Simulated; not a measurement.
All numbers below come from DFT PBE, scalar-relativistic, plane waves, PAW. All cells share a 420 eV cutoff and Γ-centred k meshes spaced at most 0.3 Å⁻¹ (0.19 for metals, 2π included).

These are static lattice energies at zero pressure. Larger cells and other orderings weren't all tried, so the list isn't exhaustive. The k mesh leaves about 4 meV/atom of noise in metals. Spin–orbit coupling is left out. No run is spin-polarised.

6 distinct structures were compared, and only named types are asked about.

Problem. Which is lower for Ta₃Sb, the Li3N or the TiAl3 (D0_22) structure, and by how much?

Solution. The TiAl3 (D0_22) structure, by 1567 meV/atom. It takes 18.9 Å³/atom against 25.8.

Problem. Which is lower for Ta₃Sb, the Cu3Au (L1_2) or the Na3As structure, and by how much?

Solution. The Cu3Au (L1_2) structure, by 437 meV/atom. It takes 18.7 Å³/atom against 19.9.

Problem. Which is lower for Ta₃Sb, the BiF3 (D0_3) or the Cu3Au (L1_2) structure, and by how much?

Solution. The Cu3Au (L1_2) structure, by 217 meV/atom. It takes 18.7 Å³/atom against 18.8.

Time and hardware: 8 of the runs behind this (PBE cell relaxation; inputs of 2 to 30 atoms) took 14 s to 6.6 min of wall time each (median 94 s), on 1 to 4 threads of various Arm Neoverse and Intel Xeon processors (where recorded). Some hosts were shared, and the program was a development build.
